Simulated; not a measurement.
# KPH2O4: do the settings matter for the field gradients?

Cell: a Materials Project structure (computed, not necessarily an observed phase), atoms as given.

```cif
data_structure
_symmetry_space_group_name_H-M 'P 1'
_symmetry_Int_Tables_number 1
_cell_length_a 6.2009
_cell_length_b 4.5595
_cell_length_c 14.4859
_cell_angle_alpha 90.000
_cell_angle_beta 92.032
_cell_angle_gamma 90.000
_cell_volume 409.30
loop_
_atom_site_label
_atom_site_type_symbol
_atom_site_fract_x
_atom_site_fract_y
_atom_site_fract_z
_atom_site_occupancy
K1 K 0.23300 0.48828 0.36575 1
K2 K 0.76699 0.98828 0.13425 1
K3 K 0.76699 0.51172 0.63425 1
K4 K 0.23300 0.01172 0.86575 1
H5 H 0.00000 0.50000 0.00000 1
H6 H 0.00000 0.00000 0.50000 1
H7 H 0.26073 0.99399 0.18396 1
H8 H 0.73927 0.49399 0.31604 1
H9 H 0.73927 0.00602 0.81604 1
H10 H 0.26073 0.50601 0.68396 1
H11 H 0.50000 0.50000 0.00000 1
H12 H 0.50000 0.00000 0.50000 1
P13 P 0.26091 0.46270 0.12463 1
P14 P 0.73909 0.96270 0.37537 1
P15 P 0.73909 0.53730 0.87537 1
P16 P 0.26091 0.03730 0.62463 1
O17 O 0.33591 0.29878 0.69031 1
O18 O 0.66409 0.79878 0.80969 1
O19 O 0.66409 0.70122 0.30969 1
O20 O 0.33591 0.20122 0.19031 1
O21 O 0.09564 0.16726 0.55195 1
O22 O 0.90436 0.66726 0.94805 1
O23 O 0.90436 0.83274 0.44805 1
O24 O 0.09564 0.33274 0.05195 1
O25 O 0.16344 0.79475 0.68311 1
O26 O 0.83656 0.29475 0.81689 1
O27 O 0.83656 0.20525 0.31689 1
O28 O 0.16344 0.70525 0.18311 1
O29 O 0.46622 0.92214 0.57747 1
O30 O 0.53378 0.42214 0.92253 1
O31 O 0.53378 0.07786 0.42253 1
O32 O 0.46622 0.57786 0.07747 1
```

Atom numbers follow the list; atoms alike are taken as one site, whose name carries the number of the first.

Reference run. Level of theory: DFT, PBE, plane waves and PAW, scalar-relativistic, 420 eV cutoff, Γ-centred 4×5×2 k-points, Fermi–Dirac smearing 0.02 eV.

(1) The input is changed as follows: `basis.ecutrho_ratio`: not typed → 8; `basis.ecutwfc`: not typed → 350 eV; `crystal.symmetry`: not typed → {detect: false}. What happens to V_zz (10²¹ V/m²) and η?

## Answers

(1) 

| site | atom | V_zz reference | η reference | V_zz changed | η changed |
| --- | --- | --- | --- | --- | --- |
| K | 1 | -1.29 | 0.92 | -1.29 | 0.92 |
| H5 | 5 | 0.48 | 0.46 | 0.55 | 0.40 |
| H7 | 7 | 1.57 | 0.10 | 1.60 | 0.10 |
| H11 | 11 | 0.58 | 0.43 | 0.66 | 0.38 |
| P | 13 | -2.22 | 0.64 | -2.22 | 0.64 |
| O17 | 17 | 11.29 | 0.62 | 11.16 | 0.62 |
| O21 | 21 | 9.48 | 0.51 | 9.36 | 0.51 |
| O25 | 25 | 8.65 | 0.19 | 8.55 | 0.19 |
| O29 | 29 | 9.55 | 0.48 | 9.43 | 0.48 |

The largest change of V_zz is on O17, from 11.29 to 11.16. In per cent, |V_zz| changes by 0 on K, +2 to +12 on H, 0 on P, -1 on O (all sites that start above 0.5). SCF iterations: 8 and 8. New warnings: cutoff below recommended. In the changed run the cutoff of 350 eV lies below the one recommended for these PAW files, so its values aren't converged ones.

Run times: of two timed runs behind this (inputs of 32 atoms), the shorter took 1.7 min of wall time and the longer 2.5 min, on one thread of Arm Neoverse V1. Launch command: `dft run input.yaml --threads 1 --pin off --max-ram 2560MiB --backend cpu --events-out ev --progress --plain --runs-dir out`. The hosts were shared, so the times are rough. The program was a development build.
